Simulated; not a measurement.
## A run on Al3Cu that went wrong

Intended: Al3Cu, r2SCAN, plane waves and PAW. The input:

```yaml
crystal:
  lattice:
    - [2.7784054294, 0.0, 0.0]
    - [0.0, 2.7784054294, 0.0]
    - [0.0, 0.0, 7.51340341]
  atoms:
    - { symbol: Al, position: [0.0, 0.0, 0.5] }
    - { symbol: Al, position: [0.5, 0.5, 0.22611551] }
    - { symbol: Al, position: [0.5, 0.5, 0.77388449] }
    - { symbol: Cu, position: [0.0, 0.0, 0.0] }
basis:
  ecutwfc: 500
kpoints:
  mp_grid: { grid: [16, 16, 6] }
hamiltonian:
  xc: r2scan
scf:
  occupations: { method: fixed }
output:
  forces: true
  stress: true
  eigenvalues: true
```

Command:

```bash
dft run input.yaml --threads 1 --pin off --max-ram 2560MiB --backend cpu --events-out ev --progress --plain --runs-dir out
```

From the log (HF is the Harris–Foulkes energy, dr2 the density residual in eV):

```text
Pseudopotential: Cu, paw, valence charge 19, recommended cutoff 500 eV (meta_gga)
Crystal: 4 atoms, lattice volume = 58.000 Å³
Basis set: ecut = 500 eV, 1459 PW (Γ), exchange–correlation on 96×96×240 points (64 copies of the dense FFT grid, shifted against one another)
Bands: 18, of which v1, the nominal top of the filled ones, is band 14 counted from 1 (13 counted from 0)
Symmetry: 16 space group operations
Space group: P4/mmm (ITA 123), of the structure as read, at distance tolerance 3.9e-5 Å
k-points: 180 of 1536
PAW frozen core: Al, regenerated for the run's functional (the file was generated under x = pbe(κ = 0.804, μ = 0.2195), c = pbe(β = 0.0667))
PAW frozen core: Cu, regenerated for the run's functional (the file was generated under x = pbe(κ = 0.804, μ = 0.2195), c = pbe(β = 0.0667))
Initial density: superposition of atomic densities, corrected by the library's trained network
SCF iter   1: HF=-8251.384121 eV  Δρ=1.31e-2  dr2=9.49e-2  dr2_τ=1.90e-2
SCF iter   2: HF=-8251.428087 eV  Δρ=1.04e-2  dr2=1.44e-1  dr2_τ=7.04e-4
SCF iter   3: HF=-8251.400936 eV  Δρ=3.29e-3  dr2=1.38e-2  dr2_τ=4.77e-5
SCF iter   4: HF=-8251.403503 eV  Δρ=7.03e-3  dr2=3.58e-2  dr2_τ=8.00e-5  recentre
   ...
SCF iter   7: HF=-8251.399741 eV  Δρ=3.79e-5  dr2=1.95e-6  dr2_τ=2.46e-8
SCF iter   8: HF=-8251.399742 eV  Δρ=2.77e-5  dr2=2.89e-7  dr2_τ=1.37e-9
SCF iter   9: F=-8251.399742 eV  HF=-8251.399742 eV  Δρ=5.80e-6  dr2=1.16e-8  dr2_τ=1.64e-10
WARN: a fill by count may have filled part of one level: at k-index 176 the highest filled band, 10.504764 eV, and the lowest empty band, 10.504764 eV, stand 1.066e-14 eV apart, within the solve's uncertainty, 3.162e-4 eV. If they are one level, whatever splits it, however little, can move the result …
SCF 1 converged in 9 iterations: F = -8251.399742 eV  dr2 = 1.16e-8
SCF converged after 9 iterations
Free energy (F): -8251.399742 eV
E sigma→0 (E₀):  -8251.399742 eV
Fermi energy:    15.137009 eV
--- Forces (eV/Å), atoms counted from 1 ---
  atom   1  Al    -0.00000000     0.00000000     0.00000000
  atom   2  Al     0.00000000     0.00000000     0.60105371
  atom   3  Al     0.00000000     0.00000000    -0.60105371
  atom   4  Cu     0.00000000     0.00000000     0.00000000
--- Stress (GPa, compression-positive) ---
        1.206547       0.000000       0.000000
        0.000000       1.206547       0.000000
        0.000000       0.000000       1.853938
  P = ⅓ Tr σ = 1.4223 GPa (14.223 kbar)
```

Problem. The run finished without an error. What is wrong all the same?

Solution. The fault is fixed occupations on a metal. Bands cross the Fermi level, so no fixed count of filled bands holds at every k-point. The cure is a smearing.

Mended input, as a difference:

```diff
 scf:
-  occupations: { method: fixed }
+  occupations: { method: gaussian, width: 0.1 }
```

With the mended input the run converges and gives a pressure of 0.49 GPa, a largest force of 0.154 eV/Å. The faulty run's energy lay 356 meV per atom higher. The faulty run also carried warnings: band overlap at count; metallic iterate.

Time of the mended run: 21 s on 1 thread of Intel(R) Xeon(R) 6975P-C (Granite Rapids) (shared host), peak memory 0.63 GiB.